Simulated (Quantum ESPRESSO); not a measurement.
# SiC (Moissanite 3C) (F-43m) in Quantum ESPRESSO: a series of runs, part 2 of 2

Quantum ESPRESSO 7.5.

### Step 4. Dielectric tensor, PBE

pw.in

```
&CONTROL
  calculation = 'scf'
  prefix = 'pwscf'
  outdir = './tmp'
  pseudo_dir = './pseudo'
  tprnfor = .true.
  tstress = .true.
  disk_io = 'low'
/
&SYSTEM
  ibrav = 0
  nat = 2
  ntyp = 2
  ecutwfc = 45
  ecutrho = 360
  nbnd = 9
  occupations = 'smearing'
  smearing = 'fd'
  degauss = 0.00367493
/
&ELECTRONS
  conv_thr = 4d-10
  electron_maxstep = 120
  mixing_beta = 0.5
/
ATOMIC_SPECIES
Si    28.0850 si_pbe_v1.uspp.F.UPF
C     12.0110 c_pbe_v1.2.uspp.F.UPF
CELL_PARAMETERS bohr
   0.0000000000    4.1177132256    4.1177132256
   4.1177132256    0.0000000000    4.1177132256
   4.1177132256    4.1177132256    0.0000000000
ATOMIC_POSITIONS bohr
Si     0.0000000000    0.0000000000    0.0000000000
C      6.1765698383    6.1765698383    6.1765698383
K_POINTS automatic
8 8 8 1 1 1
```

scf2.in

```
&CONTROL
  calculation = 'scf'
  prefix = 'pwscf'
  outdir = './tmp'
  pseudo_dir = './pseudo'
  tprnfor = .true.
  tstress = .true.
  disk_io = 'low'
/
&SYSTEM
  ibrav = 0
  nat = 2
  ntyp = 2
  ecutwfc = 45
  ecutrho = 360
  nbnd = 9
  occupations = 'fixed'
/
&ELECTRONS
  conv_thr = 1d-13
  electron_maxstep = 120
  mixing_beta = 0.5
  startingpot = 'file'
  startingwfc = 'file'
/
ATOMIC_SPECIES
Si    28.0850 si_pbe_v1.uspp.F.UPF
C     12.0110 c_pbe_v1.2.uspp.F.UPF
CELL_PARAMETERS bohr
   0.0000000000    4.1177132256    4.1177132256
   4.1177132256    0.0000000000    4.1177132256
   4.1177132256    4.1177132256    0.0000000000
ATOMIC_POSITIONS bohr
Si     0.0000000000    0.0000000000    0.0000000000
C      6.1765698383    6.1765698383    6.1765698383
K_POINTS automatic
8 8 8 1 1 1
```

ph.in

```
dielectric of SiC
&INPUTPH
  prefix = 'pwscf'
  outdir = './tmp'
  tr2_ph = 1d-18
  fildyn = 'dyn'
  niter_ph = 90
  alpha_mix(1) = 0.7
  epsil = .true.
  trans = .false.
  zeu = .true.
/
0.0000000000 0.0000000000 0.0000000000
```

Potentials or basis: GBRV 1.5 PBE.

Started as:

```bash
> OMP_NUM_THREADS=1 pw.x -in pw.in > pw.out
> OMP_NUM_THREADS=1 pw.x -in scf2.in > scf2.out
> OMP_NUM_THREADS=1 ph.x -in ph.in > ph.out
```

pw.out:

```text
This program is part of the open-source Quantum ESPRESSO suite
     for quantum simulation of materials; please cite
         "P. Giannozzi et al., J. Phys.:Condens. Matter 21 395502 (2009);
         "P. Giannozzi et al., J. Phys.:Condens. Matter 29 465901 (2017);
         "P. Giannozzi et al., J. Chem. Phys. 152 154105 (2020);
     in publications or presentations arising from this work. More details at

     Message from routine setup:
     using ibrav=0 with symmetry is DISCOURAGED, use correct ibrav instead

     G-vector sticks info
     --------------------
     sticks:   dense  smooth     PW     G-vecs:    dense   smooth      PW
     Sum         847     421    151                16145     5769    1139

     Using Slab Decomposition

     bravais-lattice index     =            0
     lattice parameter (alat)  =       5.8233  a.u.
     unit-cell volume          =     139.6363 (a.u.)^3
     number of atoms/cell      =            2
     number of atomic types    =            2
     number of electrons       =         8.00
     number of Kohn-Sham states=            9
[... 184 lines left out ...]

     End of self-consistent calculation

          k = 0.0442 0.0442 0.0442 (   722 PWs)   bands (ev):

    -5.8612   9.0323   9.4025   9.4025  15.8747  16.8267  16.8699  16.8699
    23.4784
[... 293 lines left out ...]
    -2.1858   1.2246   7.1305   8.1214  15.0003  16.6181  17.4642  20.4433
    24.6912

     the Fermi energy is    10.2599 ev

!    total energy              =     -21.11725930 Ry
     estimated scf accuracy    <          1.2E-10 Ry
     smearing contrib. (-TS)   =      -0.00000000 Ry
     internal energy E=F+TS    =     -21.11725930 Ry

     The total energy is F=E-TS. E is the sum of the following terms:
     one-electron contribution =       5.60004259 Ry
     hartree contribution      =       2.33458003 Ry
     xc contribution           =      -8.12066015 Ry
     ewald contribution        =     -20.93122177 Ry

     convergence has been achieved in   8 iterations

     Forces acting on atoms (cartesian axes, Ry/au):

     atom    1 type  1   force =     0.00000000    0.00000000    0.00000000
     atom    2 type  2   force =    -0.00000000   -0.00000000    0.00000000

     Total force =     0.000000     Total SCF correction =     0.000000

     Computing stress (Cartesian axis) and pressure

          total   stress  (Ry/bohr**3)                   (kbar)     P=       30.26
   0.00020571   0.00000000   0.00000000           30.26        0.00        0.00
   0.00000000   0.00020571  -0.00000000            0.00       30.26       -0.00
  -0.00000000  -0.00000000   0.00020571           -0.00       -0.00       30.26

=------------------------------------------------------------------------------=
   JOB DONE.
=------------------------------------------------------------------------------=
```

What came out:

| Item | Value |
| --- | --- |
| Free energy | -287.3149 eV |
| Pressure | 3.0 GPa |
| Electronic dielectric tensor (diagonal) | 6.94 |
| Born charges (mean of the diagonal) | Si +2.72; C -2.72 e |

Electronic dielectric tensor:
```
6.94 0.00 0.00
0.00 6.94 0.00
0.00 0.00 6.94
```

Born effective charge tensors (e):
atom 1, Si
```
2.72 0.00 0.00
0.00 2.72 0.00
0.00 0.00 2.72
```
atom 2, C
```
-2.72  0.00  0.00
 0.00 -2.72  0.00
 0.00  0.00 -2.72
```

Caveat: the cell is more than 3 GPa from zero pressure, which shifts response properties.

### Step 5. Dielectric tensor, PBE

pw.in: that of step 4 with these lines changed.

```diff
@@ -36,2 +36,2 @@
 K_POINTS automatic
-8 8 8 1 1 1
+10 10 10 1 1 1
```

scf2.in: that of step 4 with these lines changed.

```diff
@@ -36,2 +36,2 @@
 K_POINTS automatic
-8 8 8 1 1 1
+10 10 10 1 1 1
```

ph.in is that of step 4.

Potentials or basis: GBRV 1.5 PBE.

Started as:

```bash
> OMP_NUM_THREADS=1 pw.x -in pw.in > pw.out
> OMP_NUM_THREADS=1 pw.x -in scf2.in > scf2.out
> OMP_NUM_THREADS=1 ph.x -in ph.in > ph.out
```

pw.out:

```text
This program is part of the open-source Quantum ESPRESSO suite
     for quantum simulation of materials; please cite
[... 9 lines left out ...]
     --------------------
     sticks:   dense  smooth     PW     G-vecs:    dense   smooth      PW
     Sum         847     421    151                16145     5769    1139

     Using Slab Decomposition

     bravais-lattice index     =            0
     lattice parameter (alat)  =       5.8233  a.u.
     unit-cell volume          =     139.6363 (a.u.)^3
     number of atoms/cell      =            2
     number of atomic types    =            2
     number of electrons       =         8.00
     number of Kohn-Sham states=            9
     kinetic-energy cutoff     =      45.0000  Ry
     charge density cutoff     =     360.0000  Ry
     scf convergence threshold =      4.0E-10
     mixing beta               =       0.5000
     number of iterations used =            8  plain     mixing
[... 69 lines left out ...]
     Davidson diagonalization with overlap
     ethr =  1.00E-02,  avg # of iterations =  5.3

     total energy              =     -21.01160238 Ry
     estimated scf accuracy    <       0.43783898 Ry
[... 43 lines left out ...]
     iteration #  8     ecut=    45.00 Ry     beta= 0.50
     Davidson diagonalization with overlap
     ethr =  3.18E-10,  avg # of iterations =  2.0

     End of self-consistent calculation

     Number of k-points >= 100: set verbosity='high' to print the bands.

     the Fermi energy is    10.2275 ev

!    total energy              =     -21.11725920 Ry
     estimated scf accuracy    <          6.0E-11 Ry
     smearing contrib. (-TS)   =      -0.00000000 Ry
     internal energy E=F+TS    =     -21.11725920 Ry

     The total energy is F=E-TS. E is the sum of the following terms:
     one-electron contribution =       5.60005780 Ry
     hartree contribution      =       2.33455992 Ry
     xc contribution           =      -8.12065515 Ry
     ewald contribution        =     -20.93122177 Ry

     convergence has been achieved in   8 iterations

     Forces acting on atoms (cartesian axes, Ry/au):

     atom    1 type  1   force =     0.00000000   -0.00000000   -0.00000000
     atom    2 type  2   force =    -0.00000000    0.00000000    0.00000000

     Total force =     0.000000     Total SCF correction =     0.000000

     Computing stress (Cartesian axis) and pressure

          total   stress  (Ry/bohr**3)                   (kbar)     P=       30.25
   0.00020563   0.00000000   0.00000000           30.25        0.00        0.00
  -0.00000000   0.00020563   0.00000000           -0.00       30.25        0.00
   0.00000000   0.00000000   0.00020563            0.00        0.00       30.25

=------------------------------------------------------------------------------=
   JOB DONE.
=------------------------------------------------------------------------------=
```

ph.out:

```text
This program is part of the open-source Quantum ESPRESSO suite
     for quantum simulation of materials; please cite
         "P. Giannozzi et al., J. Phys.:Condens. Matter 21 395502 (2009);
         "P. Giannozzi et al., J. Phys.:Condens. Matter 29 465901 (2017);
         "P. Giannozzi et al., J. Chem. Phys. 152 154105 (2020);
     in publications or presentations arising from this work. More details at

     IMPORTANT: XC functional enforced from input :
[... 160 lines left out ...]
      E*z (        0.00000        0.00000       -2.71900 )

     INITIALIZATION:

     DIELECTRIC CONSTANT AND EFFECTIVE CHARGES:

      Additional routines

=------------------------------------------------------------------------------=
   JOB DONE.
=------------------------------------------------------------------------------=
```

Results:

```yaml
Free_energy: -287.3149 eV
Pressure: 3.0 GPa
Electronic_dielectric_tensor_diagonal: 6.94
Born_charges_mean_of_the_diagonal: Si +2.72; C -2.72 e
```

Electronic dielectric tensor:
```
6.94 0.00 0.00
0.00 6.94 0.00
0.00 0.00 6.94
```

Born effective charge tensors (e):
atom 1, Si
```
2.72 0.00 0.00
0.00 2.72 0.00
0.00 0.00 2.72
```
atom 2, C
```
-2.72  0.00  0.00
 0.00 -2.72  0.00
 0.00  0.00 -2.72
```

Caveat: the cell is more than 3 GPa from zero pressure, which shifts response properties.

### Step 6. Dielectric tensor, PBE

pw.in: that of step 5 with these lines changed.

```diff
@@ -36,2 +36,2 @@
 K_POINTS automatic
-10 10 10 1 1 1
+12 12 12 1 1 1
```

scf2.in: that of step 5 with these lines changed.

```diff
@@ -36,2 +36,2 @@
 K_POINTS automatic
-10 10 10 1 1 1
+12 12 12 1 1 1
```

ph.in is that of step 5.

Potentials or basis: GBRV 1.5 PBE.

Started as:

```bash
> OMP_NUM_THREADS=1 pw.x -in pw.in > pw.out
> OMP_NUM_THREADS=1 pw.x -in scf2.in > scf2.out
> OMP_NUM_THREADS=1 ph.x -in ph.in > ph.out
```

pw.out:

```text
This program is part of the open-source Quantum ESPRESSO suite
     for quantum simulation of materials; please cite
[... 9 lines left out ...]
     --------------------
     sticks:   dense  smooth     PW     G-vecs:    dense   smooth      PW
     Sum         847     421    151                16145     5769    1139

     Using Slab Decomposition

     bravais-lattice index     =            0
     lattice parameter (alat)  =       5.8233  a.u.
     unit-cell volume          =     139.6363 (a.u.)^3
     number of atoms/cell      =            2
     number of atomic types    =            2
     number of electrons       =         8.00
     number of Kohn-Sham states=            9
     kinetic-energy cutoff     =      45.0000  Ry
     charge density cutoff     =     360.0000  Ry
     scf convergence threshold =      4.0E-10
     mixing beta               =       0.5000
     number of iterations used =            8  plain     mixing
     Exchange-correlation= SLA  PW   PBE  PBE
                           (   1   4   3   4   0   0   0)

     celldm(1)=   5.823326  celldm(2)=   0.000000  celldm(3)=   0.000000
     celldm(4)=   0.000000  celldm(5)=   0.000000  celldm(6)=   0.000000

     crystal axes: (cart. coord. in units of alat)
               a(1) = (   0.000000   0.707107   0.707107 )
               a(2) = (   0.707107   0.000000   0.707107 )
               a(3) = (   0.707107   0.707107   0.000000 )

     reciprocal axes: (cart. coord. in units 2 pi/alat)
               b(1) = ( -0.707107  0.707107  0.707107 )
               b(2) = (  0.707107 -0.707107  0.707107 )
               b(3) = (  0.707107  0.707107 -0.707107 )

     PseudoPot. # 1 for Si read from file:
[... 28 lines left out ...]
     24 Sym. Ops. (no inversion) found

   Cartesian axes

     site n.     atom                  positions (alat units)
         1        Si     tau(   1) = (   0.0000000   0.0000000   0.0000000  )
         2        C      tau(   2) = (   1.0606602   1.0606602   1.0606602  )

     number of k points=   182  Fermi-Dirac smearing, width (Ry)=  0.0037

     Number of k-points >= 100: set verbosity='high' to print them.

     Dense  grid:    16145 G-vectors     FFT dimensions: (  36,  36,  36)

     Smooth grid:     5769 G-vectors     FFT dimensions: (  25,  25,  25)

     Initial potential from superposition of free atoms

     starting charge       7.9993, renormalised to       8.0000
     Starting wfcs are    8 randomized atomic wfcs +    1 random wfcs

     Self-consistent Calculation

     iteration #  1     ecut=    45.00 Ry     beta= 0.50
     Davidson diagonalization with overlap
     ethr =  1.00E-02,  avg # of iterations =  5.2

     total energy              =     -21.01159557 Ry
     estimated scf accuracy    <       0.43785645 Ry
[... 43 lines left out ...]
     iteration #  8     ecut=    45.00 Ry     beta= 0.50
     Davidson diagonalization with overlap
     ethr =  3.46E-10,  avg # of iterations =  2.0

     End of self-consistent calculation

     Number of k-points >= 100: set verbosity='high' to print the bands.

     the Fermi energy is    10.2130 ev

!    total energy              =     -21.11725880 Ry
     estimated scf accuracy    <          5.2E-11 Ry
     smearing contrib. (-TS)   =      -0.00000000 Ry
     internal energy E=F+TS    =     -21.11725880 Ry

     The total energy is F=E-TS. E is the sum of the following terms:
     one-electron contribution =       5.60005647 Ry
     hartree contribution      =       2.33456213 Ry
     xc contribution           =      -8.12065563 Ry
     ewald contribution        =     -20.93122177 Ry

     convergence has been achieved in   8 iterations

     Forces acting on atoms (cartesian axes, Ry/au):

     atom    1 type  1   force =    -0.00000000    0.00000000   -0.00000000
     atom    2 type  2   force =     0.00000000   -0.00000000    0.00000000

     Total force =     0.000000     Total SCF correction =     0.000000

     Computing stress (Cartesian axis) and pressure

          total   stress  (Ry/bohr**3)                   (kbar)     P=       30.25
   0.00020563   0.00000000   0.00000000           30.25        0.00        0.00
   0.00000000   0.00020563   0.00000000            0.00       30.25        0.00
   0.00000000   0.00000000   0.00020563            0.00        0.00       30.25

=------------------------------------------------------------------------------=
   JOB DONE.
=------------------------------------------------------------------------------=
```

What came out:

- Free energy: -287.3149 eV
- Pressure: 3.0 GPa
- Electronic dielectric tensor (diagonal): 6.94
- Born charges (mean of the diagonal): Si +2.72; C -2.72 e

Levels at points of the mesh, in eV from the valence-band top:
```csv
k point,band 1,band 2,band 3,band 4,band 5,band 6,band 7,band 8
"(0.04, 0.04, 0.04)",-15.34,-0.17,0.00,0.00,6.36,7.35,7.38,7.38
```

Electronic dielectric tensor:
```
6.94 0.00 0.00
0.00 6.94 0.00
0.00 0.00 6.94
```

Born effective charge tensors (e):
atom 1, Si
```
2.72 0.00 0.00
0.00 2.72 0.00
0.00 0.00 2.72
```
atom 2, C
```
-2.72  0.00  0.00
 0.00 -2.72  0.00
 0.00  0.00 -2.72
```

Caveat: the cell is more than 3 GPa from zero pressure, which shifts response properties.

### Step 7. Summary

```csv
k mesh,mesh quality,pressure (GPa)
"4 × 4 × 4, shifted",coarse,3.0
"6 × 6 × 6, shifted",not flagged,3.0
"8 × 8 × 8, shifted",not flagged,3.0
"10 × 10 × 10, shifted",not flagged,3.0
"12 × 12 × 12, shifted",not flagged,3.0
```

Alike in all rows: task dielectric tensor; level PBE; potentials or basis GBRV 1.5 PBE; no spin polarisation; cell as given; cutoff (eV) 612; smearing fermi-dirac 0.05 eV.

Caveats: some runs use coarse meshes; the cell is more than 3 GPa from zero pressure, which shifts response properties.

Total energies depend on the potentials used, so only differences within one code and one set of settings carry meaning.

### Step 8. Comparison with measurements

Step 3. Measured high-frequency dielectric constant of SiC: 6.49 (quoted in “Infrared properties of SiC particles”, 1999, arxiv:astro-ph/9903031). This calculation gives 6.95 (+7.1 %).

Step 4. Measured high-frequency dielectric constant of SiC: 6.49 (quoted in “Infrared properties of SiC particles”, 1999, arxiv:astro-ph/9903031). This calculation gives 6.94 (+7.0 %).

Step 5. Against the measured high-frequency dielectric constant of SiC, 6.49 (quoted in “Infrared properties of SiC particles”, 1999, arxiv:astro-ph/9903031), the calculated 6.94 is off by +7.0 %.

Step 6. Measured high-frequency dielectric constant of SiC: 6.49 (quoted in “Infrared properties of SiC particles”, 1999, arxiv:astro-ph/9903031). This calculation gives 6.94 (+7.0 %).
